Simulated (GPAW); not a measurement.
## HgS: phonons with PBE+D3

HgS:

```
Hg S
1.0
     0.00000    2.92585    2.92585
     2.92585    0.00000    2.92585
     2.92585    2.92585    0.00000
Hg S
1 1
Direct
  0.00000 0.00000 0.00000
  0.75000 0.75000 0.75000
```

Measurements of this composition are mostly on another form, of space group No. 152.

* Program: GPAW 26.7.0
* Task: phonons
* Functional: PBE
* Dispersion: D3
* Potentials or basis: GPAW PAW data sets (gpaw-data 1.2.1), newer versions
* Cutoff: 510 eV
* Basis: pw
* k mesh: 8 × 8 × 8
* Occupations: fermi-dirac, width 0.05 eV
* Spin: no spin polarisation
* Maxiter: 150
* Convergence: density=1e-06 eigenstates=1e-09
* Supercell: 1 × 1 × 1
* Supercell k mesh: 8 × 8 × 8
* Displacement: 0.03
* Relaxed first: cell
* Ecut relax: 600
* Data set: S v3

| Item | Value |
| --- | --- |
| Relaxed volume | 25.90 Å³/atom |
| Relaxed cell | a = 4.184 Å, b = 4.184 Å, c = 4.184 Å, α = 60.00°, β = 60.00°, γ = 60.00° |
| Space group after relaxing (to 0.05 Å) | F-43m (No. 216) |
| Pressure after relaxing | 0.0 GPa |
| Band gap on the k mesh | none (metal or under the smearing width) |
| Highest phonon frequency at Γ | 174 cm⁻¹ |
| Dispersion energy per atom | -0.289 eV |

Final structure:
```cif
data_structure
_symmetry_space_group_name_H-M 'P 1'
_symmetry_Int_Tables_number 1
_cell_length_a 4.1841
_cell_length_b 4.1841
_cell_length_c 4.1841
_cell_angle_alpha 60.000
_cell_angle_beta 60.000
_cell_angle_gamma 60.000
_cell_volume 51.80
loop_
_atom_site_label
_atom_site_type_symbol
_atom_site_fract_x
_atom_site_fract_y
_atom_site_fract_z
_atom_site_occupancy
Hg1 Hg 0.00000 0.00000 0.00000 1
S1 S 0.75000 0.75000 0.75000 1
```

Levels at points of the mesh, in eV from the Fermi level:
| k point | band 9 | band 10 | band 11 | band 12 | band 13 | band 14 | band 15 | band 16 |
| --- | --- | --- | --- | --- | --- | --- | --- | --- |
| (0.00, 0.00, 0.00) | -6.24 | -0.44 | -0.06 | -0.06 | -0.06 | 6.01 | 6.01 | 6.01 |
| (0.50, 0.50, 0.00) | -5.82 | -4.73 | -2.26 | -2.26 | 3.22 | 3.43 | 8.41 | 10.05 |
| (0.50, 0.50, 0.50) | -5.84 | -5.29 | -0.98 | -0.98 | 1.62 | 6.71 | 6.71 | 6.80 |

Phonon frequencies in cm⁻¹ (negative: imaginary):
```
              q point        frequencies
(0.000, 0.000, 0.000)  0 0 0 174 174 174
```

Wall time 3.7 min on 1 thread of Arm Neoverse V2, with other jobs on the host, peak memory 0.36 GiB.

Caveat: the cutoff is short for stress and forces, so pressures can be off by a GPa or more; pairwise dispersion overbinds metals, which lowers pressure and volume. Spin-orbit coupling is left out, which matters for the levels of Hg.
